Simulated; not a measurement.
Crystal: Au.

```
CELL_PARAMETERS angstrom
2.90000 0.00000 0.00000
-1.45000 2.51147 0.00000
0.00000 0.00000 4.88000
ATOMIC_POSITIONS crystal
Au 0.66667 0.33333 0.25000
Au 0.33333 0.66667 0.75000
```

This isn't the form of Au at room conditions, which is fcc.

Base run:

* Program: an electronic-structure code
* Functional: PBE
* Potentials or basis: all-electron LAPW, scalar-relativistic
* Cutoff: 245 eV (chosen from the basis error)
* Basis error allowed: 0.001 eV/atom
* k mesh: 11 × 11 × 6
* Occupations: fermi-dirac, width 0.05 eV
* Spin: no spin polarisation

Its results: pressure 1.9 GPa.

Q: The run is repeated on the same cell with these changes: functional from PBE to r2SCAN. What comes out?

A: Pressure -1.7 GPa.

Timing: of two timed runs behind this, the shorter took 34 s of wall time and the longer 47 s, on one thread of Arm Neoverse V1 or Arm Neoverse V2. Shared hosts; development build.
